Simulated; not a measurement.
ZnNi3C:

```xyz
5
Lattice="3.7663 0.0000 0.0000 0.0000 3.7663 0.0000 0.0000 0.0000 3.7663" Properties=species:S:1:pos:R:3 pbc="T T T"
Zn    0.0000    0.0000    0.0000
Ni    1.8831    0.0000    1.8831
Ni    1.8831    1.8831    0.0000
Ni    0.0000    1.8831    1.8831
C     1.8831    1.8831    1.8831
```

The cell comes from a database or a generator and needn't be the stable form of this composition.

Alike in all runs: program unnamed; functional PBE; potentials or basis built-in PAW; cutoff 420 eV (not typed: the program's choice for these potentials); k mesh 6 × 6 × 6; occupations fermi-dirac, width 0.05 eV.

Task: Only the start or the spin constraint differs. Which run ends lowest in energy?
A. collinear spin, ferromagnetic start of up to 0.73 μB; fixed moment 2.2
B. collinear spin, ferromagnetic start of up to 0.27 μB; fixed moment 0.8
C. collinear spin, ferromagnetic start of up to 1.27 μB; fixed moment 3.8
D. collinear spin, program default start; fixed moment 0
E. collinear spin, ferromagnetic start of up to 1 μB; fixed moment 3
F. collinear spin, ferromagnetic start of up to 0.5 μB; fixed moment 1.5

Result: D.

```tsv
start	free energy over the lowest (meV/atom)	net moment (μB)	site or absolute moments (μB)	gap
collinear spin, program default start; fixed moment 0	0.0	0.00	-	-
collinear spin, ferromagnetic start of up to 1.5 μB; fixed moment 4.5	623.5	4.50	Zn +0.19; Ni +1.11; C +0.34	-
collinear spin, ferromagnetic start of up to 0.73 μB; fixed moment 2.2	93.6	2.20	Zn +0.03; Ni +0.58; C +0.18	-
collinear spin, ferromagnetic start of up to 2 μB; fixed moment 6	1241.3	6.00	Zn +0.33; Ni +1.37; C +0.47	-
collinear spin, ferromagnetic start of up to 0.5 μB; fixed moment 1.5	35.7	1.50	Zn +0.01; Ni +0.40; C +0.13	-
collinear spin, ferromagnetic start of up to 1 μB; fixed moment 3	213.3	3.00	Zn +0.05; Ni +0.79; C +0.24	-
collinear spin, ferromagnetic start of up to 0.27 μB; fixed moment 0.8	7.6	0.80	Zn -0.00; Ni +0.22; C +0.07	-
collinear spin, ferromagnetic start of up to 1.27 μB; fixed moment 3.8	411.8	3.80	Zn +0.12; Ni +0.97; C +0.28	-
```

All polarised runs hold their moment fixed, so the table maps the energy against it. A still lower state may exist.

Caveats: the total moment is fixed, so each spin has its own Fermi level.

Cost: 8 timed runs behind this (PBE single point; inputs of 5 atoms) needed 2.5 to 6.5 s of wall time each (median 5.2 s), on 2 threads of Arm Neoverse V1. Launch command: `dft run input.yaml --threads 2 --pin off --max-ram 5632MiB --backend cpu --events-out ev --progress --plain --runs-dir out`. The hosts were shared with other jobs. The program was a development build.
